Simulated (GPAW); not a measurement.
Wanted: an ASE script for a GPAW 26.7.0 run.

```yaml
Task: relaxation of cell and atoms
Functional: PBEsol
Potentials_or_basis: PAW data sets generated in the run's folder for this functional
Cutoff: 600 eV
Basis: pw
k_mesh: 10 × 10 × 10
Occupations: fermi-dirac, width 0.05 eV
Spin: no spin polarisation
Maxiter: 150
Optimizer: BFGS
Fmax: 0.02 eV/Å
Max_steps: 60
Convergence: density=1e-05 forces=0.0001
```

The system is As.

```xyz
1
Lattice="2.7037 0.0000 0.0000 0.0000 2.7037 0.0000 0.0000 0.0000 2.7037" Properties=species:S:1:pos:R:3 pbc="T T T"
As    1.3518    1.3518    1.3518
```

This isn't the form of As at room conditions, which is rhombohedral.

One way to write it, as run:

run.py

```python
from ase import Atoms
from ase.filters import FrechetCellFilter
from ase.io import write
from ase.optimize import BFGS
from gpaw import GPAW, PW, setup_paths

setup_paths.insert(0, '.')

atoms = Atoms(['As'],
              cell=[[2.7036817444, 0.0, 0.0],
                    [0.0, 2.7036817444, 0.0],
                    [0.0, 0.0, 2.7036817444]],
              scaled_positions=[[0.5, 0.5, 0.5]],
              pbc=True)

calc = GPAW(mode=PW(600),
            xc='PBEsol',
            kpts={'size': (10, 10, 10), 'gamma': True},
            occupations={'name': 'fermi-dirac', 'width': 0.05},
            nbands=9,
            convergence={'density': 1e-05, 'forces': 0.0001},
            maxiter=150,
            txt='gpaw.txt')
atoms.calc = calc
opt = BFGS(FrechetCellFilter(atoms), trajectory='relax.traj', logfile='-')
done = opt.run(fmax=0.02, steps=60)
calc.write('gs.gpw')
write('result.traj', atoms)
print('Converged:', done)
print('Cell:', atoms.cell.cellpar().round(4))
print('Volume:', round(atoms.get_volume(), 4))
print(atoms.get_scaled_positions().round(5))
```

Potentials or basis: PAW data sets generated in the run's folder for this functional, pw.

The run is started by

```bash
$ gpaw-setup -f PBEsol As
$ OMP_NUM_THREADS=1 python run.py
```

Results of the run:

```
Relaxed volume                         : 19.43 Å³/atom
Relaxed cell                           : a = 2.688 Å, b = 2.688 Å, c = 2.688 Å, α = 90.00°, β = 90.00°, γ = 90.00°
Space group after relaxing (to 0.05 Å) : Pm-3m (No. 221)
Energy gained by relaxing              : 1.5 meV/atom
Ionic steps                            : 3
Pressure after relaxing                : 0.0 GPa
Band gap on the k mesh                 : none (metal or under the smearing width)
```

Caveat: the real-space grid changes only in steps as the cell moves.

It took 11 s on 1 thread of Arm Neoverse V2, with other jobs on the host, peak memory 0.14 GiB.
